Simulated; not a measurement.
# KNi2S2 (I4/mmm): a series of runs, part 2 of 2

The steps go on from the part before.

### 3 Band structure, RPBE, collinear spin, ferromagnetic start

Input file input.yaml:

```yaml
crystal:
  lattice:
    - [-1.8955, 1.8955, 6.4145]
    - [1.8955, -1.8955, 6.4145]
    - [1.8955, 1.8955, -6.4145]
  atoms:
    - { symbol: Ni, position: [0.25, 0.75, 0.5], spin: 1.0 }
    - { symbol: Ni, position: [0.75, 0.25, 0.5], spin: 1.0 }
    - { symbol: K, position: [0.0, 0.0, 0.0] }
    - { symbol: S, position: [0.64, 0.64, 0.0] }
    - { symbol: S, position: [0.36, 0.36, 0.0] }
hamiltonian:
  xc: rpbe
  pseudopotentials: { kind: paw }
magnetization:
  spin_polarized: true
kpoints:
  mp_grid: { grid: [10, 10, 10] }
  band_path:
    path:
      - [[0.0, 0.0, 0.0], [-0.5, 0.5, 0.0], [-0.5, 0.5, -0.0436608275], [-0.2718304138, 0.2718304138, -0.2718304138], [0.0, 0.0, 0.0], [0.5, 0.5, -0.5], [0.2718304138, 0.7281695862, -0.7281695862], [0.0, 0.5, -0.5], [-0.25, 0.75, -0.25], [0.0436608275, 0.9563391725, -0.5], [0.5, 0.5, -0.5]]
      - [[-0.5, 0.5, 0.0], [-0.25, 0.75, -0.25]]
    npoints: 14
scf:
  occupations: { method: fermi_dirac, width: 0.05 }
  n_extra_bands: 12
output:
  forces: true
  stress: true
  eigenvalues: true
  fatbands: true
  write_density: true
  write_potential: true
  elf: true
  volumetric_format: npy
```

Potentials or basis: built-in PAW.

Launch:

```
$ dft run input.yaml --threads 2 --pin off --max-ram 5632MiB --backend cpu --events-out ev --progress --plain --runs-dir out
```

The program printed:

```text
Warning: RAYON_NUM_THREADS=2 ignored (pool sized by the plan → 2); use --threads N
basis.fft_grid_basis auto: the FFT boxes are laid along the combinations [[1, -1, 0], [0, 1, 0], [1, 0, 1]] of the cell's own vectors, 5.361, 6.952 and 3.791 Å long. The dense box has 36×48×27 points. Along the cell's own vectors, as sized, it would have 48×48×48, 2.37 times as many. Of the 16 symmetry operations that the crystal satisfies within crystal.symmetry.tolerance (time reversal apart; of a slab, those that keep its plane) the dense box along the cell's own vectors carries 16, and the one as laid loses 14 of those. basis.fft_grid_basis: typed keeps the cell's own vectors: state it where this run's energies or levels are differenced outside the engine with another run's, or held beside a run that keeps those vectors. Those combinations have planes normal to reciprocal vector 3, as the cell's own vectors have. Each planar average written beside output.write_density, output.write_potential has a row for each plane of the box: 27. The volumetric files lie along those combinations, not along the cell's own vectors: a cube or XSF file states them, and fields.json those of NumPy files.
scf.n_extra_bands = 12 over 29 filled bands (N_el = 57.0): the run solves 41 bands
Engine: dft, x86_64-unknown-linux-gnu
Pseudopotentials: kind: paw
Pseudopotential: Ni, paw, valence charge 18, recommended cutoff 420 eV (normal), Ni.paw
Pseudopotential: K, paw, valence charge 9, recommended cutoff 420 eV (normal), K.paw
Pseudopotential: S, paw, valence charge 6, recommended cutoff 420 eV (normal), S.paw
Functional definition: RPBE
  parameter kappa = 0.804
  parameter beta = 0.06672455060314922
  exchange = rpbe_x(kappa = kappa, mu = beta*pi^2/3)
  correlation = pbe_c(beta = beta)
Crystal: 5 atoms, lattice volume = 92.187 Å³
Basis set: ecut = 420 eV, 1817 PW (Γ), FFT grids on a1−a2, a2, a1+a3, exchange–correlation on 72×96×54 points (8 copies of the dense FFT grid, shifted against one another)
Bands: 41, of which v1, the nominal top of the filled ones, is band 29 counted from 1 (28 counted from 0)
Symmetry: 16 space group operations
Space group: I4/mmm (ITA 139), of the structure as read, at distance tolerance 4.5e-5 Å
Magnetic group: BNS 139.531 (UNI 1191), of the structure as read, at distance tolerance 4.5e-5 Å
k-points: 102 of 1000
Non-local potential: Ni, projectors of the file, l = 0: 3, l = 1: 2, l = 2: 3, l = 3: 1
Non-local potential: K, projectors of the file, l = 0: 3, l = 1: 2, l = 2: 2
Non-local potential: S, projectors of the file, l = 0: 2, l = 1: 2, l = 2: 2
PAW form: soft (Blöchl's): semilocal exchange-correlation on the pseudo side does not see the compensation charge
PAW frozen core: Ni, regenerated for the run's functional, and the local potential with it (the file was generated under x = pbe(κ = 0.804, μ = 0.2195149727645171), c = pbe(β = 0.06672455060314922))
PAW frozen core: K, regenerated for the run's functional, and the local potential with it (the file was generated under x = pbe(κ = 0.804, μ = 0.2195149727645171), c = pbe(β = 0.06672455060314922))
PAW frozen core: S, regenerated for the run's functional, and the local potential with it (the file was generated under x = pbe(κ = 0.804, μ = 0.2195149727645171), c = pbe(β = 0.06672455060314922))
PAW one-centre angular grid: Ni, 590 points (default); XC on 64 Gauss nodes
PAW one-centre angular grid: K, 110 points (default); XC on 64 Gauss nodes
PAW one-centre angular grid: S, 110 points (default); XC on 64 Gauss nodes
Initial density: superposition of atomic densities (chi_scale 0.1, normalization cell, long waves kept (reshape's long-wave potential 0.06 eV rms))
Starting moments: Σ|m| = 2 μB on 2 of 5 sites
Initial wavefunctions: pseudopotential atomic-orbital guess
Functional: x = rpbe, c = pbe(β = 0.06672455060314922)
SCF iter   1: F=—  HF=-15043.026860 eV  |F-HF|=—  |Δ(HF+E_count)|=         —  Δρ=3.92e-2 (↑3.92e-2 ↓2.12e-2)  dr2=1.98e0  dr2_m=3.55e-1  M=2.658 μB ∫|m|=2.692 μB  β_m=0.30  ethr=3.10e-3  ⟨swp⟩=7.0  Hψ=37135  notcnv=0  defer=65
Mixer restart at iter 1: flushing history
preconditioner: auto → Kerker (q_TF=auto, 2.518 Å⁻¹)  [metal: Δε(μ)=0.003 eV  Ē_g=10.766 eV  σ=0.050 eV  W_gap=0.01  n_scr=24 (ndim 8)  ℏωp=24.2 eV  f_vac=0.000  D(μ)=3.86/eV (n_scr^D=32)]
spin=Collinear: Kerker preconditioning applied to the charge; magnetization (m = ρ↑ − ρ↓) channel mixes plain (no charge-response kernel on spin).
[... 12 lines left out ...]
SCF iter  13: F=—  HF=-15045.349617 eV  |F-HF|=—  |Δ(HF+E_count)|=   1.64e-7  Δρ=9.59e-6 (↑9.59e-6 ↓8.92e-6)  dr2=1.34e-7  dr2_m=3.01e-8  M=2.627 μB ∫|m|=2.746 μB  β_m=0.98  ethr=6.33e-9  ⟨swp⟩=2.0  Hψ=11124  notcnv=0  defer=1000
SCF iter  14: F=—  HF=-15045.349617 eV  |F-HF|=—  |Δ(HF+E_count)|=   6.29e-8  Δρ=3.37e-6 (↑3.23e-6 ↓3.37e-6)  dr2=3.02e-8  dr2_m=6.04e-9  M=2.627 μB ∫|m|=2.746 μB  β_m=0.99  ethr=2.34e-10  ⟨swp⟩=2.0  Hψ=12124  notcnv=0  defer=1000
SCF iter  15: F=-15045.349617 eV  HF=-15045.349617 eV  |F-HF|=2.91e-8  |Δ(HF+E_count)|=   1.19e-8  Δρ=5.34e-6 (↑1.13e-6 ↓5.34e-6)  dr2=3.51e-8  dr2_m=6.78e-9  M=2.627 μB ∫|m|=2.746 μB  ethr=5.30e-11  ⟨swp⟩=11.6  Hψ=57590  notcnv=0
SCF 1 converged in 15 iterations: F = -15045.349617 eV  dr2 = 3.51e-8
NSCF: frozen V_eff on 156 k-points
SCF converged after 15 iterations
Magnetization: 2.6266 μB (29.8133 up, 27.1867 down)
Absolute magnetization: 2.7457 μB (∫|ρ↑−ρ↓|, with the PAW one-centre terms)
Spin contamination: 0.0146 ħ² per cell (⟨S²⟩ above its minimum at these occupations)
Per-site moments (μB) at R_I (Å): [(1.017705197353454, 0.9747906073696432), (1.0177051973534537, 0.9747906073696432), (0.013742045182365263, 1.3310188081938166), (0.21215167647564107, 0.9747906073696432), (0.21215167647564112, 0.9747906073696432)]
Free energy (F): -15045.349617 eV
Harris-Foulkes:  -15045.349617 eV  (|F-HF|=2.91e-8)
Internal energy: -15045.317803 eV  (E = F + TS)
E sigma→0 (E₀):  -15045.333710 eV
Entropy (-TS):   -0.031814 eV (-6.363 meV/atom)
Fermi energy:    9.123184 eV
--- Per-component energies (eV) ---
  E_band       = -933.776794
  E_kinetic    = 1029.959021
  E_local      = -12254.911357  (includes V_loc(G=0)·N_el)
  E_nonlocal   = 1349.775300
  E_hartree    = 5299.668639
  E_xc         = -498.263962
  E_vxc        = -555.929916  (∫ρ·V_xc dr)
  E_paw        = -5270.656352  (= ΣΔE_a)
  E_vpaw       = -1102.032468  (= ΣTr[D̂ρ^β])
  E_aug_tail   = 0.001100  (compensation charges beyond the density's cutoff)
  E_ewald      = -4700.679060
  E_core_change = -0.211132  (= ΣΔE_core)
  E_smearing   = -0.031814  (= −TS)
  E_closure    = 0.000000  (closes the sum)
  Σ components = -15045.349617   (vs F -15045.349617, Δ=0.00e0)
--- Forces (eV/Å), atoms counted from 1 ---
  atom   1  Ni     0.00000000     0.00000000     0.00000000
  atom   2  Ni     0.00000000    -0.00000000     0.00000000
  atom   3  K      0.00000000    -0.00000000     0.00000000
  atom   4  S     -0.00000000     0.00000000     1.07867691
  atom   5  S     -0.00000000     0.00000000    -1.07867691
  max |Σ_I F_I| component: 2.22e-16 eV/Å
--- Stress (GPa, compression-positive) ---
       -0.510495       0.000000      -0.000000
        0.000000      -0.510495      -0.000000
        0.000000       0.000000       0.263012
  P = ⅓ Tr σ = -0.2527 GPa (-2.527 kbar)
--- Band table (eV; the first three rows and the last of 204) ---
  k-point 0 ↑: bands = ["-94.9283", "-94.9205", "-55.3095", "-55.3095", "-55.2646", "-55.2646", "-55.1619", "-55.1529", "-21.2452", "-5.0530", "-4.9705", "-4.6163", "-4.6163", "-3.6781", "3.1362", "4.5850", "4.7140", "4.7140", "5.4421", "5.4421", "5.5772", "6.9426", "7.0545", "7.5683", "7.7242", "7.7242", "7.7458", "9.0188", "9.2373", "9.2373", "11.0636", "12.7999", "13.1404", "13.7566", "14.8938", "15.6123", "15.6123", "17.3514", "17.4473", "17.7007", "17.9960"]
  k-point 1 ↑: bands = ["-94.9279", "-94.9209", "-55.3100", "-55.3048", "-55.2693", "-55.2642", "-55.1615", "-55.1533", "-21.2410", "-5.0242", "-4.9995", "-4.6405", "-4.4941", "-3.7162", "3.2650", "4.5290", "4.6383", "4.7435", "5.1671", "5.4235", "5.6627", "6.9279", "7.0339", "7.4261", "7.4862", "7.4888", "7.9495", "8.9650", "8.9788", "9.0294", "11.6655", "13.3009", "13.5465", "14.1009", "15.0128", "15.5815", "15.6931", "16.5972", "17.1909", "17.3678", "17.3839"]
  k-point 2 ↑: bands = ["-94.9270", "-94.9219", "-55.3112", "-55.2926", "-55.2818", "-55.2632", "-55.1603", "-55.1544", "-21.2299", "-5.0670", "-4.8648", "-4.7034", "-4.2659", "-3.8022", "3.4784", "4.2678", "4.5269", "4.7789", "4.8186", "5.3860", "5.8630", "6.8424", "6.9075", "7.0437", "7.1876", "7.2983", "8.0438", "8.4739", "8.6615", "8.8900", "12.6141", "14.4223", "14.4708", "14.5416", "14.8984", "14.9241", "15.5925", "15.9353", "16.9426", "17.3890", "17.5778"]
  k-point 101 ↓: bands = ["-93.6837", "-93.6755", "-54.0615", "-54.0615", "-54.0141", "-54.0141", "-54.0063", "-53.9966", "-21.2373", "-5.2381", "-4.6068", "-4.6068", "-4.0129", "-3.9405", "4.1751", "4.3480", "5.2450", "5.2450", "5.7970", "5.7970", "6.7716", "7.9553", "8.1494", "8.2925", "8.4220", "8.6717", "8.6717", "9.2498", "10.0633", "10.0633", "12.5358", "12.5582", "12.9307", "14.8363", "15.1635", "15.5295", "15.5295", "16.1948", "17.1881", "17.1881", "17.4040"]
```

Wall time 44 s (2 threads of Intel Xeon Platinum 8488C (Sapphire Rapids), shared host); peak memory 0.84 GiB.

What came out:

```yaml
Free_energy: -15045.3496 eV
Pressure: -0.3 GPa
Largest_force: 1.079 eV/Å
Band_gap_on_the_k_mesh: none (metal or under the smearing width)
Net_moment: 2.63 μB per cell
Absolute_moment: 2.75 μB per cell
Site_moments: Ni +1.02; K +0.01; S +0.21 μB
```

Forces in eV/Å, atoms in the order of the input:
```
Ni   0.000  0.000  0.000
Ni   0.000  0.000  0.000
K    0.000  0.000  0.000
S    0.000  0.000  1.079
S    0.000  0.000 -1.079
```

Levels at the corners of the path, in eV from the Fermi level:
Spin up:
```csv
point,band 26,band 27,band 28,band 29,band 30,band 31,band 32,band 33,band 34,band 35
Γ,-1.40,-1.38,-0.10,0.11,0.11,1.94,3.68,4.02,4.63,5.77
X,-1.89,-1.84,-1.81,-1.06,-1.06,3.40,4.56,4.66,4.89,6.61
Y,-1.90,-1.75,-1.75,-1.06,-1.02,3.46,4.56,4.69,4.97,6.64
S,-2.15,-0.80,-0.51,-0.39,-0.17,3.11,3.87,4.78,6.08,6.34
Γ,-1.40,-1.38,-0.10,0.11,0.11,1.94,3.68,4.02,4.63,5.77
Z,-1.38,-1.38,-1.28,0.16,0.16,3.23,3.28,3.55,5.57,5.86
S1,-2.15,-0.80,-0.51,-0.39,-0.17,3.11,3.87,4.78,6.08,6.34
N,-2.17,-0.68,-0.54,-0.44,-0.26,3.35,4.03,4.71,5.78,5.94
P,-1.89,-1.82,-1.82,-1.06,-1.06,3.90,3.91,4.71,4.71,7.20
Y1,-1.90,-1.75,-1.75,-1.06,-1.02,3.46,4.56,4.69,4.97,6.64
Z,-1.38,-1.38,-1.28,0.16,0.16,3.23,3.28,3.55,5.57,5.86
X,-1.89,-1.84,-1.81,-1.06,-1.06,3.40,4.56,4.66,4.89,6.61
P,-1.89,-1.82,-1.82,-1.06,-1.06,3.90,3.91,4.71,4.71,7.20
```
Spin down:
```csv
point,band 24,band 25,band 26,band 27,band 28,band 29,band 30,band 31
Γ,-0.70,-0.47,-0.47,0.13,0.36,0.89,0.89,2.07
X,-1.80,-1.09,-1.06,-0.85,-0.85,0.17,0.17,3.69
Y,-1.79,-1.10,-1.01,-0.85,-0.81,0.17,0.18,3.74
S,-1.31,-1.25,-1.22,-0.03,0.36,0.38,0.67,3.33
Γ,-0.70,-0.47,-0.47,0.13,0.36,0.89,0.89,2.07
Z,-0.83,-0.70,-0.45,-0.45,0.13,0.94,0.94,3.41
S1,-1.31,-1.25,-1.22,-0.03,0.36,0.38,0.67,3.33
N,-1.43,-1.27,-1.23,0.11,0.18,0.43,0.61,3.59
P,-1.80,-1.08,-1.08,-0.85,-0.85,0.17,0.17,4.17
Y1,-1.79,-1.10,-1.01,-0.85,-0.81,0.17,0.18,3.74
Z,-0.83,-0.70,-0.45,-0.45,0.13,0.94,0.94,3.41
X,-1.80,-1.09,-1.06,-0.85,-0.85,0.17,0.17,3.69
P,-1.80,-1.08,-1.08,-0.85,-0.85,0.17,0.17,4.17
```

Caveat: the PAW data sets come from PBE, with cores solved anew for the run's functional, which leaves a small shift of forces and pressure; forces of over 1 eV/Å show positions far from the minimum, so gaps and moduli don't describe the material at rest. With open d or f shells a metallic result of RPBE can be an artefact of self-interaction; +U or a hybrid may open a gap.
